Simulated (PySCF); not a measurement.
Runs of PySCF 2.14.0 on CdO. The typed cell holds 2 atoms: a = 3.321 Å, b = 3.321 Å, c = 3.321 Å, α = 60.00°, β = 60.00°, γ = 60.00°. 

```csv
task,level,conv_tol,max_cycle,exxdiv,share of exact exchange,three-centre integrals,gap on the mesh (eV)
atomic charges,PBE0 form with 100 % exact exchange,1e-07 Ha,60,ewald,1,read from an earlier run's file,(a)
atomic charges,PBE0 form with 15 % exact exchange,1e-07 Ha,60,ewald,0.15,read from an earlier run's file,1.68
atomic charges,PBE0 form with 50 % exact exchange,1e-07 Ha,60,ewald,0.5,read from an earlier run's file,4.86
atomic charges,PBE0 form with 25 % exact exchange,1e-07 Ha,60,ewald,0.25,read from an earlier run's file,2.56
atomic charges,PBE0 form with 5 % exact exchange,1e-07 Ha,60,ewald,0.05,-,(b)
atomic charges,PBE0 form with 35 % exact exchange,1e-07 Ha,60,ewald,0.35,read from an earlier run's file,3.47
atomic charges,PBE0 form with 10 % exact exchange,1e-07 Ha,60,ewald,0.1,read from an earlier run's file,1.25
```

Alike in all rows: potentials or basis DZVP-MOLOPT-HYB/GTH-HYB (UZH) (potentials made for PBE0); no spin polarisation; cell as given; k mesh 2 × 2 × 2; smearing fixed; the mesh is coarse, so values aren't converged.

**Question.** Fill in the values left out.

**Answer.** (a) 9.60; (b) 0.84.

Caveats: all runs use coarse meshes; on so small a mesh gaps with full-range exact exchange can be off by tenths of an eV to over 1 eV; the default atom-centred grid shifts energies of crystals by up to some 10 meV an atom and pressures by some 0.5 GPa; the basis of atomic orbitals isn't converged, which shifts pressures, moduli and gaps.

A k mesh can miss the band edges, and the runs leave out spin-orbit coupling on Cd.

Timing: 7 timed runs behind this (inputs of 2 atoms) took 54 s to 7.9 min of wall time each (median 59 s), on 4 threads of Intel Xeon at 2.7 GHz. The hosts were shared, so the times are rough.
